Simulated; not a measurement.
# SbAs under changes of volume

One of the cells (26.599 Å³/atom); the others are scaled copies at fixed shape and fractional positions:

```
Sb As
1.0
     2.03271    1.17359    3.71659
    -2.03271    1.17359    3.71659
     0.00000   -2.34718    3.71659
Sb As
1 1
Direct
  0.77090 0.77090 0.77090
  0.22910 0.22910 0.22910
```

The cell is a database's computed one.

```yaml
Program: an electronic-structure code
Functional: PBEsol
Potentials_or_basis: built-in PAW earlier set
Cutoff: "550 eV (not typed: the program's choice for these potentials)"
k_mesh: 8 × 8 × 8
Occupations: fermi-dirac, width 0.05 eV
Spin: no spin polarisation
```

```tsv
volume (Å³/atom)	energy over the lowest point (meV/atom)	pressure (GPa)	largest force (eV/Å)
25.003	6.30	2.4	0.506
25.535	0.73	0.9	0.359
26.067	0.00	-0.5	0.224
26.599	?	?	?
27.131	11.17	-2.8	0.014
27.663	22.22	-3.8	0.121
28.194	36.41	-4.7	0.221
```

Problem. What does the run at 26.599 Å³/atom give?

Solution. Energy over the lowest point 3.63 meV/atom; pressure -1.7 GPa; largest force 0.100 eV/Å.

Worked out: A Birch-Murnaghan fit of order 3 (a polynomial in V^(-2/3)) to the other rows has its minimum at 25.88 Å³/atom with B0 = V·E''(V) = 66 GPa and B' = 4.2 at fixed shape and positions, which overstates the stiffness. It gives 3.63 meV/atom at 26.599 Å³/atom, against the run's 3.63, and -dE/dV = -1.7 GPa, against -1.7.

Energies are extrapolated to zero smearing.

Caveats: the PAW data sets come from PBE, with cores solved anew for the run's functional, which leaves a small shift of forces and pressure.

Cost: 7 timed runs behind this (PBEsol single point; inputs of 2 atoms) needed 4.1 to 7.2 s of wall time each (median 5 s), on 2 threads of Arm Neoverse V2. Launch command: `dft run input.yaml --threads 2 --pin off --max-ram 5632MiB --backend cpu --events-out ev --progress --plain --runs-dir out`. The hosts were shared, so the times are rough. The program was a development build.
